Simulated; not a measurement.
## One relaxed cell of KCdN3O6 at several levels

A database entry relaxed whole under r2SCAN at zero pressure (R3, No. 146):

```yaml
crystal:
  lattice:
    - [3.79466, 2.19085, 3.01237]
    - [-3.79466, 2.19085, 3.01237]
    - [0.00000, -4.38169, 3.01237]
  atoms:
    - { symbol: K, position: [0.63502, 0.63502, 0.63502] }
    - { symbol: Cd, position: [0.10853, 0.10853, 0.10853] }
    - { symbol: N, position: [0.11942, 0.17359, 0.56501] }
    - { symbol: N, position: [0.56501, 0.11942, 0.17359] }
    - { symbol: N, position: [0.17359, 0.56501, 0.11942] }
    - { symbol: O, position: [0.92317, 0.15815, 0.69175] }
    - { symbol: O, position: [0.69175, 0.92317, 0.15815] }
    - { symbol: O, position: [0.15815, 0.69175, 0.92317] }
    - { symbol: O, position: [0.32135, 0.17608, 0.68602] }
    - { symbol: O, position: [0.68602, 0.32135, 0.17608] }
    - { symbol: O, position: [0.17608, 0.68602, 0.32135] }
```

Its volume is 13.66 Å³ an atom, -1.0 % against the entry's 13.80, a cell as deposited in COD (2002).

Single points on this cell with plane-wave PAW DFT (r2SCAN 500 eV, hybrids 420 eV; fermi-dirac occupations of width 0.020 eV; no moments): r2SCAN on a 6×6×6 Γ-centred mesh; HSE06 on a 2×2×2 Γ-centred mesh; PBE0 on a 2×2×2 Γ-centred mesh.

Q: What does each level give for gap and charges?

A: The runs give:

| level | gap (eV), or kind | pressure (GPa) | Bader charge of K (e) | Bader charge of Cd (e) | Bader charge of N (e) | Bader charge of O (e) |
| --- | --- | --- | --- | --- | --- | --- |
| r2SCAN | 2.68 | 0.0 | +0.92 | +1.32 | +0.48 | -0.61 |
| HSE06 | 4.14 | -1.2 | +0.92 | +1.35 | +0.50 | -0.63 |
| PBE0 | 4.93 | -1.3 | +0.92 | +1.35 | +0.50 | -0.63 |

Under r2SCAN the gap is 2.68 eV, over mesh and band path. HSE06 moves it by +1.46 eV and PBE0 by +2.25 eV; PBE0 keeps its exact exchange at long range, which widens the gap over HSE06's by 0.79 eV on their common mesh. The charge on Cd goes from +1.32 to +1.35 e under HSE06.

Caveats: the relaxation kept the start's symmetry; HSE06 is read on its mesh and at the zone's corners, PBE0 on its mesh alone; hybrid pressures are good to a few tenths of a GPa; pressure is positive in compression.

Time and hardware: 4 timed runs behind this (inputs of 11 atoms) took 45 to 65 s of wall time each, on 4 threads of Intel Xeon Platinum 8375C (Ice Lake). Launch command: `dft run input.yaml --threads 4 --pin off --max-ram 10240MiB --backend cpu --events-out ev --progress --plain --runs-dir out`. The hosts were shared with other jobs. The program was a development build.
